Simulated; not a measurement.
The system is MnSb.

```
Sb Mn
1.0
     4.15000    0.00000    0.00000
    -2.07500    3.59401    0.00000
     0.00000    0.00000    5.78000
Sb Mn
2 2
Direct
  0.66667 0.33333 0.75000
  0.33333 0.66667 0.25000
  0.00000 0.00000 0.50000
  0.00000 0.00000 0.00000
```

Base run:

- Program: an electronic-structure code
- Functional: r2SCAN
- Potentials or basis: all-electron LAPW, scalar-relativistic
- Cutoff: 222 eV (chosen from the basis error)
- Basis error allowed: 0.002 eV/atom
- k mesh: 7 × 7 × 5
- Occupations: fermi-dirac, width 0.05 eV
- Spin: collinear spin, ferromagnetic start
- Starting moments: [0.0, 0.0, 4.0, 4.0] μB

Its results: pressure 0.4 GPa; net moment 7.48 μB per cell; site moments Sb -0.22; Mn +3.96 μB.

Question: The run is repeated on the same cell with these changes: functional from r2SCAN to PBE. What comes out?

Answer: Pressure -3.2 GPa; net moment 6.71 μB per cell; site moments Sb -0.16; Mn +3.50 μB.

Caveats: only a ferromagnetic start was run, and an antiferromagnetic order may lie lower in energy.

Wall-clock times with 4 atoms in the input: PBE band structure, 28 s; r2SCAN band structure, 36 s. They ran on 4 threads of Arm Neoverse V2. Each time covers all that its run computed. The hosts were shared, and the program was a development build.
